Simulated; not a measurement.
VO2 under changes of volume

One of the cells (12.336 Å³/atom); the others are scaled copies at fixed shape and fractional positions:

```xyz
3
Lattice="2.5121 -1.5336 0.0000 2.5121 1.5336 0.0000 -1.5529 0.0000 4.8032" Properties=species:S:1:pos:R:3 pbc="T T T"
V     0.0000    0.0000    0.0000
O     0.0740    0.0000    3.8374
O     3.3972    0.0000    0.9658
```

The cell comes from a database or a generator and needn't be the stable form of this composition.

| Item | Value |
| --- | --- |
| Program | unnamed code |
| Functional | PBE |
| Potentials or basis | all-electron LAPW, scalar-relativistic |
| Cutoff | 444 eV (chosen from the basis error) |
| Basis error allowed | 0.001 eV/atom |
| k mesh | 10 × 10 × 6 |
| Occupations | fermi-dirac, width 0.05 eV |
| Spin | collinear spin, ferromagnetic start |
| Starting moments | [2.0, 0.0, 0.0] μB |

```csv
volume (Å³/atom),energy over the lowest point (meV/atom),pressure (GPa),largest force (eV/Å)
11.596,?,?,?
11.843,0.00,-0.2,0.364
12.090,3.30,-4.0,0.332
12.336,12.02,-7.3,0.512
12.583,25.60,-10.3,0.740
12.830,43.51,-12.9,0.967
13.077,65.29,-15.3,1.181
```

Question: What does the run at 11.596 Å³/atom give?

Answer: Energy over the lowest point 2.76 meV/atom; pressure 3.9 GPa; largest force 0.615 eV/Å.

Worked out: A Birch-Murnaghan fit of order 3 (a polynomial in V^(-2/3)) to the other rows has its minimum at 11.83 Å³/atom, just outside them, with B0 = V·E''(V) = 191 GPa and B' = 4.5 at fixed shape and positions, which overstates the stiffness. It gives 2.80 meV/atom at 11.596 Å³/atom, against the run's 2.76, and -dE/dV = 4.0 GPa, against 3.9.

Energies are extrapolated to zero smearing.

Caveats: forces of over 1 eV/Å show positions far from the minimum, so gaps and moduli don't describe the material at rest (some runs).

Timing: 7 timed runs behind this (PBE single point; inputs of 3 atoms) took 1.8 to 2.3 min of wall time each (median 2 min), on 4 threads of Intel Xeon at 2.5 GHz (Skylake/Cascade Lake). Launch command: `dft run input.yaml --threads 4 --pin off --max-ram 12288MiB --backend cpu --events-out ev --progress --plain --runs-dir out`. The hosts were shared with other jobs. The program was a development build.
